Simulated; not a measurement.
The following input was run with an electronic-structure code.

```yaml
crystal:
  lattice:
    - [3.133956439, 0.0, 0.0]
    - [-1.5669782195, 2.7140858905, 0.0]
    - [0.0, 0.0, 12.5338031148]
  atoms:
    - { symbol: V, position: [0.0, 0.0, 0.0], spin: 2.0 }
    - { symbol: V, position: [0.0, 0.0, 0.5], spin: 2.0 }
    - { symbol: S, position: [0.3333333333, 0.6666666667, 0.8824884229] }
    - { symbol: S, position: [0.3333333333, 0.6666666667, 0.6175115771] }
    - { symbol: S, position: [0.6666666667, 0.3333333333, 0.1175115771] }
    - { symbol: S, position: [0.6666666667, 0.3333333333, 0.3824884229] }
basis:
  ecutwfc: 500
kpoints:
  mp_grid: { grid: [12, 12, 4] }
  band_path:
    path:
      - [[0.0, 0.0, 0.0], [0.5, 0.0, 0.0], [0.33333333, 0.33333333, 0.0], [0.0, 0.0, 0.0], [0.0, 0.0, 0.5], [0.5, 0.0, 0.5], [0.33333333, 0.33333333, 0.5], [0.0, 0.0, 0.5]]
      - [[0.5, 0.0, 0.5], [0.5, 0.0, 0.0]]
      - [[0.33333333, 0.33333333, 0.5], [0.33333333, 0.33333333, 0.0]]
    npoints: 14
hamiltonian:
  xc: r2scan
scf:
  occupations: { method: gaussian, width: 0.1 }
  n_extra_bands: 15
output:
  forces: true
  stress: true
  eigenvalues: true
  populations: true
  dos: { projected: true, de: 0.02, nscf_kmesh: { grid: [18, 18, 6] } }
  bader: true
  write_density: true
  write_potential: true
  elf: true
  volumetric_format: npy
magnetization:
  spin_polarized: true
```

Launched with
```bash
dft run input.yaml --threads 1 --pin off --max-ram 2560MiB --backend cpu --events-out ev --progress --plain --runs-dir out
```

Theory: DFT r2SCAN, scalar-relativistic, plane waves, PAW.

Part of what the program printed, abridged:

```
scf.n_extra_bands = 15 over 25 filled bands (N_el = 50.0): the run solves 40 bands
Pseudopotentials: kind: paw
Pseudopotential: V, paw, valence charge 13, recommended cutoff 500 eV (meta_gga)
Pseudopotential: S, paw, valence charge 6, recommended cutoff 500 eV (meta_gga)
Functional definition: r2SCAN
Crystal: 6 atoms, lattice volume = 106.610 Å³
Basis set: ecut = 500 eV, 2697 PW (Γ), exchange–correlation on 96×96×384 points (64 copies of the dense FFT grid, shifted against one another)
Bands: 40, of which v1, the nominal top of the filled ones, is band 25 counted from 1 (24 counted from 0)
Symmetry: 24 space group operations
Space group: P63/mmc (ITA 194), of the structure as read, at distance tolerance 4.7e-5 Å
Magnetic group: BNS 194.263 (UNI 1493), of the structure as read, at distance tolerance 4.7e-5 Å
k-points: 57 of 576
Initial density: superposition of atomic densities (chi_scale 0.1, normalization cell, long waves kept (reshape's long-wave potential 0.08 eV rms))
Starting moments: Σ|m| = 4 μB on 2 of 6 sites
Initial wavefunctions: pseudopotential atomic-orbital guess
Functional: x = r2scan, c = r2scan; τ floored in thin density (d = 2e-4 eV/Å³)
SCF iter   1: F=—  HF=-9463.751922 eV  |F-HF|=—  |Δ(HF+E_count)|=         —  Δρ=4.27e-2 (↑4.27e-2 ↓2.80e-2) dr2=4.86e0  dr2_τ=6.23e-2  dr2_m=5.84e-1  M=2.038 μB ∫|m|=3.399 μB  β_m=0.61  ethr=3.10e-3  ⟨swp⟩=7.1  Hψ=21214  notcnv=0  defer=108
Mixer restart at iter 1: flushing history
spin=Collinear: Kerker preconditioning applied to the charge; magnetization (m = ρ↑ − ρ↓) channel mixes plain (no charge-response kernel on spin).
SCF iter   2: F=—  HF=-9463.194347 eV  |F-HF|=—  |Δ(HF+E_count)|=   5.58e-1  Δρ=1.94e-2 (↑1.92e-2 ↓1.94e-2) dr2=3.43e0  dr2_τ=3.41e-3  dr2_m=8.04e-2  M=2.024 μB ∫|m|=3.506 μB  β_m=1.00  ethr=3.10e-3  ⟨swp⟩=2.8  Hψ=8700  notcnv=0  defer=842  κ⁻¹=1.0e0(r=1)
SCF iter   3: F=—  HF=-9463.157363 eV  |F-HF|=—  |Δ(HF+E_count)|=   3.70e-2  Δρ=1.24e-2 (↑1.15e-2 ↓1.24e-2) dr2=2.65e0  dr2_τ=1.74e-3  dr2_m=1.28e-3  M=1.985 μB ∫|m|=3.523 μB  β_m=1.00  ethr=3.10e-3  ⟨swp⟩=2.1  Hψ=5501  notcnv=0  defer=842  κ⁻¹=4.5e-2(r=2)
SCF iter   4: F=—  HF=-9463.283790 eV  |F-HF|=—  |Δ(HF+E_count)|=   1.26e-1  Δρ=6.56e-3 (↑6.56e-3 ↓5.91e-3) dr2=8.60e-1  dr2_τ=1.75e-3  dr2_m=3.76e-3  M=1.878 μB ∫|m|=3.222 μB  β_m=1.00  ethr=3.10e-3  ⟨swp⟩=2.7  Hψ=6430  notcnv=0  defer=842  κ⁻¹=2.5e-2(r=3)
SCF iter   5: F=—  HF=-9462.777704 eV  |F-HF|=—  |Δ(HF+E_count)|=   5.06e-1  Δρ=7.56e-3 (↑7.56e-3 ↓6.46e-3) dr2=1.78e-1  dr2_τ=2.68e-3  dr2_m=3.04e-3  M=1.729 μB ∫|m|=2.815 μB  β_m=1.00  ethr=1.72e-3  ⟨swp⟩=2.8  Hψ=7115  notcnv=0  defer=798  κ⁻¹=6.6e-3(r=4)
SCF iter   6: F=—  HF=-9463.205510 eV  |F-HF|=—  |Δ(HF+E_count)|=         —  Δρ=5.70e-3 (↑5.70e-3 ↓3.82e-3) dr2=4.90e-2  dr2_τ=8.15e-4  dr2_m=1.64e-2  M=1.541 μB ∫|m|=2.348 μB  β_m=1.00  ethr=3.56e-4  ⟨swp⟩=2.6  Hψ=8428  notcnv=0  defer=788  κ⁻¹=6.6e-3(r=4)
SCF iter   7: F=—  HF=-9463.219407 eV  |F-HF|=—  |Δ(HF+E_count)|=   1.39e-2  Δρ=3.05e-3 (↑3.05e-3 ↓2.74e-3) dr2=2.76e-2  dr2_τ=3.91e-4  dr2_m=3.36e-3  M=1.484 μB ∫|m|=2.190 μB  β_m=1.00  ethr=9.80e-5  ⟨swp⟩=2.5  Hψ=7031  notcnv=0  defer=788  κ⁻¹=1.8e-3(r=5)
SCF iter   8: F=—  HF=-9463.196715 eV  |F-HF|=—  |Δ(HF+E_count)|=   2.27e-2  Δρ=1.80e-3 (↑1.80e-3 ↓1.38e-3) dr2=6.83e-3  dr2_τ=1.67e-4  dr2_m=7.86e-4  M=1.413 μB ∫|m|=1.994 μB  β_m=1.00  ethr=5.51e-5  ⟨swp⟩=2.0  Hψ=6937  notcnv=0  defer=788  κ⁻¹=3.0e-4(r=6)
SCF iter   9: F=—  HF=-9463.206545 eV  |F-HF|=—  |Δ(HF+E_count)|=   9.83e-3  Δρ=1.56e-3 (↑1.56e-3 ↓1.16e-3) dr2=1.34e-3  dr2_τ=8.31e-5  dr2_m=1.60e-3  M=1.422 μB ∫|m|=2.046 μB  β_m=1.00  ethr=1.37e-5  ⟨swp⟩=2.0  Hψ=8436  notcnv=0  defer=776  κ⁻¹=6.3e-5(r=7)
SCF iter  10: F=—  HF=-9463.209483 eV  |F-HF|=—  |Δ(HF+E_count)|=   2.94e-3  Δρ=4.55e-4 (↑4.55e-4 ↓3.82e-4) dr2=1.06e-3  dr2_τ=5.88e-6  dr2_m=5.50e-5  M=1.465 μB ∫|m|=2.190 μB  β_m=1.00  ethr=2.69e-6  ⟨swp⟩=2.0  Hψ=7524  notcnv=0  defer=776  κ⁻¹=5.7e-5(r=8)
SCF iter  11: F=—  HF=-9463.209460 eV  |F-HF|=—  |Δ(HF+E_count)|=   2.28e-5  Δρ=2.73e-4 (↑2.52e-4 ↓2.73e-4) dr2=2.17e-4  dr2_τ=2.67e-6  dr2_m=9.75e-6  M=1.465 μB ∫|m|=2.187 μB  β_m=1.00  ethr=2.12e-6  ⟨swp⟩=2.6  Hψ=7231  notcnv=0  defer=764  κ⁻¹=2.1e-5(r=8)
SCF iter  12: F=—  HF=-9463.209742 eV  |F-HF|=—  |Δ(HF+E_count)|=   2.82e-4  Δρ=3.35e-4 (↑3.35e-4 ↓2.79e-4) dr2=4.99e-5  dr2_τ=3.66e-6  dr2_m=7.72e-5  M=1.465 μB ∫|m|=2.170 μB  β_m=1.00  ethr=4.34e-7  ⟨swp⟩=2.0  Hψ=7431  notcnv=0  defer=764  κ⁻¹=7.1e-6(r=8)
SCF iter  13: F=—  HF=-9463.210046 eV  |F-HF|=—  |Δ(HF+E_count)|=   3.03e-4  Δρ=8.82e-5 (↑5.08e-5 ↓8.82e-5) dr2=1.24e-5  dr2_τ=1.69e-7  dr2_m=2.99e-6  M=1.453 μB ∫|m|=2.123 μB  β_m=1.00  ethr=9.98e-8  ⟨swp⟩=2.0  Hψ=7452  notcnv=0  defer=764  κ⁻¹=3.8e-6(r=8)
SCF iter  14: F=—  HF=-9463.210014 eV  |F-HF|=—  |Δ(HF+E_count)|=   3.17e-5  Δρ=4.53e-5 (↑4.53e-5 ↓3.19e-5) dr2=1.61e-6  dr2_τ=4.77e-8  dr2_m=8.44e-7  M=1.452 μB ∫|m|=2.121 μB  β_m=1.00  ethr=2.49e-8  ⟨swp⟩=2.1  Hψ=7158  notcnv=0  defer=764  κ⁻¹=3.8e-5(r=8)
SCF iter  15: F=—  HF=-9463.210007 eV  |F-HF|=—  |Δ(HF+E_count)|=   6.48e-6  Δρ=3.26e-5 (↑2.39e-5 ↓3.26e-5) dr2=7.05e-7  dr2_τ=4.17e-8  dr2_m=5.73e-7  M=1.452 μB ∫|m|=2.127 μB  β_m=1.00  ethr=3.21e-9  ⟨swp⟩=2.5  Hψ=7541  notcnv=0  defer=764  κ⁻¹=1.0e-5(r=8)
SCF iter  16: F=—  HF=-9463.210017 eV  |F-HF|=—  |Δ(HF+E_count)|=   9.69e-6  Δρ=1.74e-5 (↑1.25e-5 ↓1.74e-5) dr2=8.17e-7  dr2_τ=1.35e-8  dr2_m=3.96e-8  M=1.453 μB ∫|m|=2.133 μB  β_m=1.00  ethr=1.41e-9  ⟨swp⟩=2.0  Hψ=7433  notcnv=0  defer=764  κ⁻¹=8.7e-6(r=8)
SCF iter  17: F=—  HF=-9463.210021 eV  |F-HF|=—  |Δ(HF+E_count)|=   4.17e-6  Δρ=7.31e-6 (↑7.31e-6 ↓5.29e-6) dr2=1.46e-7  dr2_τ=1.63e-9  dr2_m=1.18e-8  M=1.455 μB ∫|m|=2.136 μB  β_m=1.00  ethr=1.41e-9  ⟨swp⟩=2.0  Hψ=7422  notcnv=0  defer=764  κ⁻¹=2.4e-6(r=8)
SCF iter  18: F=—  HF=-9463.210021 eV  |F-HF|=—  |Δ(HF+E_count)|=   4.97e-8  Δρ=4.27e-6 (↑3.24e-6 ↓4.27e-6) dr2=3.64e-8  dr2_τ=7.92e-10  dr2_m=3.28e-9  M=1.455 μB ∫|m|=2.137 μB  β_m=1.00  ethr=2.91e-10  ⟨swp⟩=2.0  Hψ=7423  notcnv=0  defer=764  κ⁻¹=1.2e-5(r=8)
SCF iter  19: F=—  HF=-9463.210021 eV  |F-HF|=—  |Δ(HF+E_count)|=   3.19e-8  Δρ=1.15e-5 (↑1.15e-5 ↓5.99e-6) dr2=7.24e-8  dr2_τ=3.49e-9  dr2_m=7.25e-8  M=1.455 μB ∫|m|=2.136 μB  β_m=1.00  ethr=7.27e-11  ⟨swp⟩=13.7  Hψ=32254  notcnv=0  κ⁻¹=1.0e-5(r=8)
SCF iter  20: F=—  HF=-9463.210022 eV  |F-HF|=—  |Δ(HF+E_count)|=   1.74e-7  Δρ=4.21e-6 (↑4.21e-6 ↓9.00e-7) dr2=2.18e-8  dr2_τ=3.81e-10  dr2_m=5.41e-9  M=1.455 μB ∫|m|=2.136 μB  β_m=1.00  ethr=7.27e-11  ⟨swp⟩=7.3  Hψ=20019  notcnv=0  κ⁻¹=2.6e-6(r=8)
SCF iter  21: F=-9463.210022 eV  HF=-9463.210022 eV  |F-HF|=1.91e-9  |Δ(HF+E_count)|=   1.14e-8  Δρ=7.06e-7 (↑5.84e-7 ↓7.06e-7) dr2=3.37e-9  dr2_τ=2.06e-11  dr2_m=2.02e-11  M=1.455 μB ∫|m|=2.136 μB  ethr=4.36e-11  ⟨swp⟩=7.1  Hψ=19488  notcnv=0
SCF 1 converged in 21 iterations: F = -9463.210022 eV  dr2 = 3.37e-9
this state was not tested for a lower state beside it, because the mixer in use, unlike msr1, does not test its closes by its own steps (another_mixer; see scf.mixing.algorithm and scf.lower_state_search)
SCF converged after 21 iterations
Magnetization: 1.4547 μB (25.7273 up, 24.2727 down)
Absolute magnetization: 2.1352 μB (∫|ρ↑−ρ↓|, with the PAW one-centre terms)
Spin contamination: 0.1069 ħ² per cell (⟨S²⟩ above its minimum at these occupations)
Per-site moments (μB) at R_I (Å): [(0.72163132, 0.96239277), (0.72163132, 0.96239277), (-0.05673613, 0.96239277), (-0.05673613, 0.96239277), (-0.05673613, 0.96239277), (-0.05673613, 0.96239277)]
Free energy (F): -9463.210022 eV
Harris-Foulkes:  -9463.210022 eV  (|F-HF|=1.91e-9)
Internal energy: -9463.200301 eV  (E = F + TS)
E sigma→0 (E₀):  -9463.205161 eV
Entropy (-TS):   -0.009721 eV (-1.620 meV/atom)
Fermi energy:    8.707819 eV
--- Per-component energies (eV) ---
  E_band       = -515.505304
  E_kinetic    = 1103.390536
  E_local      = -4487.363424  (includes V_loc(G=0)·N_el)
  E_nonlocal   = 20.128969
  E_hartree    = 1991.286037
  E_xc         = -622.348560
  E_vxc        = -749.407765  (∫ρ·V_xc dr)
  E_paw        = -4679.203556  (= ΣΔE_a)
  E_vpaw       = -427.183349  (= ΣTr[D̂ρ^β])
  E_aug_tail   = 0.000353  (compensation charges beyond the density's cutoff)
  E_vtau       = 42.361675  (kinetic-family band-sum trace: ∫τ·v_τ [+ j·A + Jᵃ·Aᵃ] dr)
  E_ewald      = -2788.120028
  E_core_change = -0.970629  (= ΣΔE_core)
  E_smearing   = -0.009721  (= −TS)
--- Forces (eV/Å), atoms counted from 1 ---
  atom   1  V      0.00000000     0.00000000     0.00000000
  atom   2  V      0.00000000     0.00000000     0.00000000
  atom   3  S      0.00000000     0.00000000     0.20690877
  atom   4  S      0.00000000     0.00000000    -0.20690877
  atom   5  S      0.00000000     0.00000000    -0.20690877
  atom   6  S      0.00000000     0.00000000     0.20690877
--- Stress (GPa, compression-positive) ---
        5.514718       0.000000       0.000000
        0.000000       5.514718       0.000000
        0.000000       0.000000       1.805444
  P = ⅓ Tr σ = 4.2783 GPa (42.783 kbar)
--- Band table (eV; the first three rows and the last of 114) ---
  k-point 0 ↑: bands = ["-59.2838", "-59.2838", "-31.9611", "-31.9611", "-31.9389", "-31.9389", "-31.9389", "-31.9389", "-6.8152", "-6.6350", "-5.5831", "-5.2825", "2.1325", "3.1500", "5.2512", "5.5697", "5.5697", "5.5892", "5.5892", "7.2510", "7.9748", "7.9748", "7.9784", "7.9784", "7.9932", "8.8163", "9.1394", "9.1394", "9.2621", "9.2621", "12.1150", "12.1150", "12.2851", "12.2851", "15.9323", "16.1260", "16.5863", "18.4821", "18.8514", "18.9378"]
  k-point 1 ↑: bands = ["-59.2838", "-59.2838", "-31.9611", "-31.9611", "-31.9389", "-31.9389", "-31.9389", "-31.9389", "-6.7929", "-6.6667", "-5.5344", "-5.3231", "2.2446", "2.9389", "5.5462", "5.5725", "5.5725", "5.5863", "5.5863", "6.8554", "7.9753", "7.9753", "7.9779", "7.9779", "8.2523", "8.7545", "9.1567", "9.1567", "9.2435", "9.2435", "12.1404", "12.1404", "12.2607", "12.2607", "15.9726", "16.1395", "16.6951", "17.8476", "19.0652", "19.1732"]
  k-point 2 ↑: bands = ["-59.2838", "-59.2838", "-31.9611", "-31.9611", "-31.9389", "-31.9389", "-31.9389", "-31.9389", "-6.7344", "-6.7344", "-5.4248", "-5.4248", "2.5498", "2.5498", "5.5794", "5.5794", "5.5794", "5.5794", "6.1799", "6.1799", "7.9766", "7.9766", "7.9766", "7.9766", "8.5652", "8.5652", "9.1995", "9.1995", "9.1995", "9.1995", "12.2011", "12.2011", "12.2011", "12.2011", "16.0702", "16.0702", "17.1421", "17.1421", "19.2500", "19.2500"]
  k-point 56 ↓: bands = ["-58.2156", "-58.2156", "-31.0401", "-31.0401", "-31.0401", "-31.0401", "-30.8156", "-30.8156", "-4.3089", "-4.3089", "-4.1324", "-4.1324", "3.3403", "3.3403", "3.4698", "3.4698", "3.5390", "3.5390", "4.8747", "4.8747", "4.9850", "4.9850", "5.9399", "5.9399", "10.2689", "10.2689", "10.3063", "10.3063", "10.3693", "10.3693", "11.7721", "11.7721", "11.8487", "11.8487", "15.8724", "15.8724", "16.9901", "16.9901", "17.6355", "17.6355"]
--- Löwdin populations: 6 sites ---
  site symbol q [e]    m [muB]
     0      V     12.3091     0.9015
     1      V     12.3091     0.9015
     2      S      6.2414    -0.0914
     3      S      6.2414    -0.0914
     4      S      6.2414    -0.0914
     5      S      6.2414    -0.0914
  spilling = 0.008327 (of n_electrons = 50.000000)
--- Bader charges: 6 sites ---
  site symbol charge [e]  shift [e]    m [muB]
     0      V      1.5375     0.0022     0.8017
     1      V      1.5375     0.0022     0.8017
     2      S     -0.7687     0.0011    -0.0372
     3      S     -0.7687     0.0011    -0.0372
     4      S     -0.7688     0.0011    -0.0372
     5      S     -0.7688     0.0011    -0.0372
  estimated error of the sums over rays = 5.9e-4 e
```

Self-consistency was reached.

It took 2.6 min on 1 thread of Intel(R) Xeon(R) 6975P-C (Granite Rapids), on a shared host, peak memory 1.1 GiB.

The state reached may not be the lowest one. Moments started parallel, and an antiferromagnetic order may lie lower. The cell holds layers, and r2SCAN describes their binding at middle range but leaves out its long-range dispersion part.